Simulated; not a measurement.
# Nb3Si (Pm-3m): notebook

Runs on Nb3Si. Level: PBE. Tasks: single point, equation of state.

All numbers are computed with an electronic-structure code; they aren't measurements. Logs are shortened: lines on timing, memory, paths and dates and some standing lists are left out, and cuts for length are marked.

### 1 The structure

It takes space group Pm-3m (No. 221, cubic). The conventional cell has a = 4.220 Å, b = 4.220 Å, c = 4.220 Å, α = 90.00°, β = 90.00°, γ = 90.00°. Around Nb (site symmetry 4/mmm) lie 8 Nb at 2.98 Å and 4 Si at 2.98 Å. Si (site symmetry m-3m) is surrounded by 12 Nb at 2.98 Å.

### 2 Single point, PBE, 17.66 Å³/atom (volume scaled by 0.94)

The input, input.yaml:

```yaml
crystal:
  lattice:
    - [4.1338533788, 0.0, 0.0]
    - [0.0, 4.1338533788, 0.0]
    - [0.0, 0.0, 4.1338533788]
  atoms:
    - { symbol: Nb, position: [0.5, 0.5, 0.0] }
    - { symbol: Nb, position: [0.5, 0.0, 0.5] }
    - { symbol: Nb, position: [0.0, 0.5, 0.5] }
    - { symbol: Si, position: [0.0, 0.0, 0.0] }
hamiltonian:
  xc: pbe
  pseudopotentials: { kind: paw }
kpoints:
  mp_grid: { grid: [6, 6, 6] }
scf:
  occupations: { method: fermi_dirac, width: 0.05 }
output:
  forces: true
  stress: true
  eigenvalues: true
```

Potentials or basis: built-in PAW.

Started as:

```sh
> dft run input.yaml --threads 2 --pin off --max-ram 5632MiB --backend cpu --events-out ev --progress --plain --runs-dir out
```

What it wrote:

```text
Warning: RAYON_NUM_THREADS=2 ignored (pool sized by the plan → 2); use --threads N
Engine: dft, x86_64-unknown-linux-gnu
Pseudopotentials: kind: paw
Pseudopotential: Nb, paw, valence charge 13, recommended cutoff 420 eV (normal), Nb.paw
Pseudopotential: Si, paw, valence charge 4, recommended cutoff 420 eV (normal), Si.paw
Functional definition: PBE
  parameter kappa = 0.804
  parameter beta = 0.06672455060314922
  exchange = pbe_x(kappa = kappa, mu = beta*pi^2/3)
  correlation = pbe_c(beta = beta)
Crystal: 4 atoms, lattice volume = 70.642 Å³
Basis set: ecut = 420 eV, 1357 PW (Γ), exchange–correlation on 60×60×60 points (8 copies of the dense FFT grid, shifted against one another)
Bands: 26, of which v1, the nominal top of the filled ones, is band 22 counted from 1 (21 counted from 0)
Symmetry: 48 space group operations
Space group: Pm-3m (ITA 221), of the structure as read, at distance tolerance 4.1e-5 Å
k-points: 20 of 216
Non-local potential: Nb, projectors of the file, l = 0: 3, l = 1: 2, l = 2: 2, l = 3: 1
Non-local potential: Si, projectors of the file, l = 0: 2, l = 1: 2, l = 2: 2
PAW form: soft (Blöchl's): semilocal exchange-correlation on the pseudo side does not see the compensation charge
PAW one-centre angular grid: Nb, 590 points (default); XC on 64 Gauss nodes
PAW one-centre angular grid: Si, 110 points (default); XC on 64 Gauss nodes
Initial density: superposition of atomic densities (neutral atoms: chi_scale 0, normalization atom), corrected by the library's trained network
Initial wavefunctions: pseudopotential atomic-orbital guess
Functional: x = pbe(κ = 0.804, μ = 0.2195149727645171), c = pbe(β = 0.06672455060314922)
SCF iter   1: F=—  HF=-14293.566159 eV  |F-HF|=—  |Δ(HF+E_count)|=         —  Δρ=4.70e-3  dr2=2.56e-2  ethr=1.77e-3  ⟨swp⟩=5.3  Hψ=2187  notcnv=0
preconditioner: auto → Kerker (q_TF=auto, 2.512 Å⁻¹)  [metal: Δε(μ)=0.080 eV  Ē_g=4.259 eV  σ=0.050 eV  W_gap=0.38  n_scr=18 (ndim 8)  ℏωp=19.3 eV  f_vac=0.000  D(μ)=4.62/eV (n_scr^D=56)]
SCF iter   2: F=—  HF=-14293.560911 eV  |F-HF|=—  |Δ(HF+E_count)|=   5.25e-3  Δρ=2.59e-3  dr2=9.48e-3  ethr=5.96e-5  ⟨swp⟩=1.4  Hψ=690  notcnv=0
SCF iter   3: F=—  HF=-14293.558328 eV  |F-HF|=—  |Δ(HF+E_count)|=   2.58e-3  Δρ=4.21e-4  dr2=1.26e-4  ethr=2.20e-5  ⟨swp⟩=2.0  Hψ=708  notcnv=0
SCF iter   4: F=—  HF=-14293.558284 eV  |F-HF|=—  |Δ(HF+E_count)|=   4.39e-5  Δρ=7.25e-5  dr2=4.88e-6  ethr=2.93e-7  ⟨swp⟩=2.6  Hψ=869  notcnv=0
SCF iter   5: F=—  HF=-14293.558279 eV  |F-HF|=—  |Δ(HF+E_count)|=   4.96e-6  Δρ=1.65e-5  dr2=2.17e-7  ethr=1.13e-8  ⟨swp⟩=2.1  Hψ=680  notcnv=0
SCF iter   6: F=-14293.558279 eV  HF=-14293.558279 eV  |F-HF|=5.11e-10  |Δ(HF+E_count)|=   1.67e-8  Δρ=2.12e-6  dr2=2.23e-9  ethr=2.33e-10  ⟨swp⟩=5.2  Hψ=1912  notcnv=0
SCF 1 converged in 6 iterations: F = -14293.558279 eV  dr2 = 2.23e-9
SCF converged after 6 iterations
Free energy (F): -14293.558279 eV
Harris-Foulkes:  -14293.558279 eV  (|F-HF|=5.11e-10)
Internal energy: -14293.516324 eV  (E = F + TS)
E sigma→0 (E₀):  -14293.537301 eV
Entropy (-TS):   -0.041955 eV (-10.489 meV/atom)
Fermi energy:    15.825662 eV
--- Per-component energies (eV) ---
  E_band       = -249.442368
  E_kinetic    = 1221.701319
  E_local      = -2465.522792  (includes V_loc(G=0)·N_el)
  E_nonlocal   = 383.944042
  E_hartree    = 810.042318
  E_xc         = -581.167451
  E_vxc        = -684.872450  (∫ρ·V_xc dr)
  E_paw        = -9732.723467  (= ΣΔE_a)
  E_vpaw       = -324.777676  (= ΣTr[D̂ρ^β])
  E_aug_tail   = 0.000027  (compensation charges beyond the density's cutoff)
  E_ewald      = -3929.790321
  E_smearing   = -0.041955  (= −TS)
  E_closure    = -0.000000  (closes the sum)
  Σ components = -14293.558279   (vs F -14293.558279, Δ=0.00e0)
--- Forces (eV/Å), atoms counted from 1 ---
  atom   1  Nb     0.00000000    -0.00000000     0.00000000
  atom   2  Nb    -0.00000000    -0.00000000     0.00000000
  atom   3  Nb     0.00000000     0.00000000     0.00000000
  atom   4  Si    -0.00000000     0.00000000     0.00000000
  max |Σ_I F_I| component: 4.36e-29 eV/Å
--- Stress (GPa, compression-positive) ---
       -7.480423      -0.000000       0.000000
        0.000000      -7.480423       0.000000
       -0.000000       0.000000      -7.480423
  P = ⅓ Tr σ = -7.4804 GPa (-74.804 kbar)
--- Band table (eV; the first three rows and the last of 20) ---
  k-point 0: bands = ["-38.8513", "-38.6060", "-38.6060", "-15.2889", "-15.2889", "-15.2889", "-14.7289", "-14.7289", "-14.7289", "-14.3313", "-14.3313", "-14.3313", "6.4803", "11.2070", "12.8504", "12.8504", "13.1745", "13.1745", "13.1745", "15.5087", "15.5087", "15.5087", "17.3291", "17.3291", "17.3291", "19.5183"]
  k-point 1: bands = ["-38.8369", "-38.6206", "-38.6058", "-15.2536", "-15.2536", "-15.2360", "-14.7423", "-14.7423", "-14.7350", "-14.4025", "-14.3572", "-14.3572", "6.7341", "11.4646", "12.4534", "13.1763", "13.1840", "13.1840", "13.3040", "15.3057", "15.3057", "15.3749", "17.0289", "17.9817", "17.9817", "19.0337"]
  k-point 2: bands = ["-38.7997", "-38.6581", "-38.6054", "-15.1668", "-15.1668", "-15.0891", "-14.7855", "-14.7855", "-14.7472", "-14.5858", "-14.4086", "-14.4086", "7.3843", "11.2006", "12.3313", "13.1123", "13.1123", "13.6249", "14.0221", "15.4533", "15.4533", "15.6963", "16.3948", "17.8771", "18.1511", "18.1511"]
  k-point 19: bands = ["-38.6860", "-38.6860", "-38.6860", "-15.5606", "-15.2539", "-15.2539", "-15.2539", "-14.4106", "-14.4106", "-14.4106", "-14.3179", "-14.3179", "7.6686", "12.7202", "12.7202", "12.7202", "13.8689", "13.8689", "13.8689", "15.7579", "15.7579", "15.7579", "17.1491", "17.1491", "17.1491", "17.6886"]
```

It took 1.3 s on 2 threads of Intel Xeon at 2.70GHz, shared host; peak memory 0.37 GiB.

What came out:

| Property | Result |
| --- | --- |
| Free energy | -14293.5583 eV |
| Pressure | -7.5 GPa |
| Band gap on the k mesh | none (metal or under the smearing width) |

### 3 Single point, PBE, 18.04 Å³/atom (volume scaled by 0.96)

input.yaml: that of step 2 with these lines changed.

```diff
@@ -2,5 +2,5 @@
   lattice:
-    - [4.1338533788, 0.0, 0.0]
-    - [0.0, 4.1338533788, 0.0]
-    - [0.0, 0.0, 4.1338533788]
+    - [4.1629659815, 0.0, 0.0]
+    - [0.0, 4.1629659815, 0.0]
+    - [0.0, 0.0, 4.1629659815]
   atoms:
```

Potentials or basis: built-in PAW.

Started as:

```sh
> dft run input.yaml --threads 2 --pin off --max-ram 5632MiB --backend cpu --events-out ev --progress --plain --runs-dir out
```

Run time: 1.7 s. Hardware: 2 threads of Intel Xeon at 2.70GHz, shared host; peak memory 0.37 GiB.

Results (log left out):

```
Free energy            : -14293.4740 eV
Pressure               : -10.4 GPa
Band gap on the k mesh : none (metal or under the smearing width)
```

### 4 Single point, PBE, 18.41 Å³/atom (volume scaled by 0.98)

input.yaml: that of step 3 with these lines changed.

```diff
@@ -2,5 +2,5 @@
   lattice:
-    - [4.1629659815, 0.0, 0.0]
-    - [0.0, 4.1629659815, 0.0]
-    - [0.0, 0.0, 4.1629659815]
+    - [4.191676999, 0.0, 0.0]
+    - [0.0, 4.191676999, 0.0]
+    - [0.0, 0.0, 4.191676999]
   atoms:
@@ -21 +21,5 @@
   eigenvalues: true
+  write_density: true
+  write_potential: true
+  elf: true
+  volumetric_format: npy
```

Started as:

```sh
> dft run input.yaml --threads 2 --pin off --max-ram 5632MiB --backend cpu --events-out ev --progress --plain --runs-dir out
```

Run time: 2.1 s. Hardware: 2 threads of Intel Xeon at 2.70GHz, shared host; peak memory 0.38 GiB.

Results (log left out):

| Item | Value |
| --- | --- |
| Free energy | -14293.3637 eV |
| Pressure | -13.1 GPa |
| Band gap on the k mesh | none (metal or under the smearing width) |

### 5 Single point, PBE, 18.79 Å³/atom

input.yaml: that of step 4 with these lines changed.

```diff
@@ -2,5 +2,5 @@
   lattice:
-    - [4.191676999, 0.0, 0.0]
-    - [0.0, 4.191676999, 0.0]
-    - [0.0, 0.0, 4.191676999]
+    - [4.22, 0.0, 0.0]
+    - [0.0, 4.22, 0.0]
+    - [0.0, 0.0, 4.22]
   atoms:
```

Started as:

```sh
> dft run input.yaml --threads 2 --pin off --max-ram 5632MiB --backend cpu --events-out ev --progress --plain --runs-dir out
```

Wall time 2.1 s (2 threads of Intel Xeon at 2.70GHz, shared host); peak memory 0.38 GiB.

The run converged. Its results:

```yaml
Free_energy: -14293.2300 eV
Pressure: -15.4 GPa
Band_gap_on_the_k_mesh: none (metal or under the smearing width)
```

### 6 Single point, PBE, 19.16 Å³/atom (volume scaled by 1.02)

input.yaml: that of step 5 with these lines changed.

```diff
@@ -2,5 +2,5 @@
   lattice:
-    - [4.22, 0.0, 0.0]
-    - [0.0, 4.22, 0.0]
-    - [0.0, 0.0, 4.22]
+    - [4.2479478343, 0.0, 0.0]
+    - [0.0, 4.2479478343, 0.0]
+    - [0.0, 0.0, 4.2479478343]
   atoms:
@@ -21,5 +21 @@
   eigenvalues: true
-  write_density: true
-  write_potential: true
-  elf: true
-  volumetric_format: npy
```

Potentials or basis: built-in PAW.

Started as:

```sh
> dft run input.yaml --threads 2 --pin off --max-ram 5632MiB --backend cpu --events-out ev --progress --plain --runs-dir out
```

Wall time 1.7 s (2 threads of Intel Xeon at 2.70GHz, shared host); peak memory 0.37 GiB.

Results (log left out):

| Item | Value |
| --- | --- |
| Free energy | -14293.0756 eV |
| Pressure | -17.5 GPa |
| Band gap on the k mesh | none (metal or under the smearing width) |

### 7 Single point, PBE, 19.54 Å³/atom (volume scaled by 1.04)

input.yaml: that of step 6 with these lines changed.

```diff
@@ -2,5 +2,5 @@
   lattice:
-    - [4.2479478343, 0.0, 0.0]
-    - [0.0, 4.2479478343, 0.0]
-    - [0.0, 0.0, 4.2479478343]
+    - [4.2755326841, 0.0, 0.0]
+    - [0.0, 4.2755326841, 0.0]
+    - [0.0, 0.0, 4.2755326841]
   atoms:
```

Started as:

```sh
> dft run input.yaml --threads 2 --pin off --max-ram 5632MiB --backend cpu --events-out ev --progress --plain --runs-dir out
```

It took 1.7 s on 2 threads of Intel Xeon at 2.70GHz, shared host; peak memory 0.38 GiB.

Results (log left out):

```
Free energy            : -14292.9026 eV
Pressure               : -19.3 GPa
Band gap on the k mesh : none (metal or under the smearing width)
```

### 8 Single point, PBE, 19.92 Å³/atom (volume scaled by 1.06)

input.yaml: that of step 7 with these lines changed.

```diff
@@ -2,5 +2,5 @@
   lattice:
-    - [4.2755326841, 0.0, 0.0]
-    - [0.0, 4.2755326841, 0.0]
-    - [0.0, 0.0, 4.2755326841]
+    - [4.3027661106, 0.0, 0.0]
+    - [0.0, 4.3027661106, 0.0]
+    - [0.0, 0.0, 4.3027661106]
   atoms:
```

Started as:

```sh
> dft run input.yaml --threads 2 --pin off --max-ram 5632MiB --backend cpu --events-out ev --progress --plain --runs-dir out
```

Run time: 1.7 s. Hardware: 2 threads of Intel Xeon at 2.70GHz, shared host; peak memory 0.37 GiB.

The run converged. Its results:

```
Free energy            : -14292.7132 eV
Pressure               : -21.0 GPa
Band gap on the k mesh : none (metal or under the smearing width)
```

### 9 Equation of state, PBE

Potentials or basis: built-in PAW.

No new run: the results of the series are fitted here.

What came out:

| Item | Value |
| --- | --- |
| Equilibrium volume | 16.87 Å³/atom (rough: see the caveat) |
| Bulk modulus | 179 GPa (rough) |

Energy against volume, from the lowest point:
| volume (Å³/atom) | energy (meV/atom) |
| --- | --- |
| 17.661 | 0.00 |
| 18.036 | 21.06 |
| 18.412 | 48.65 |
| 18.788 | 82.06 |
| 19.164 | 120.68 |
| 19.539 | 163.92 |
| 19.915 | 211.28 |

Caveat: the minimum lies near or beyond the end of the volumes run.
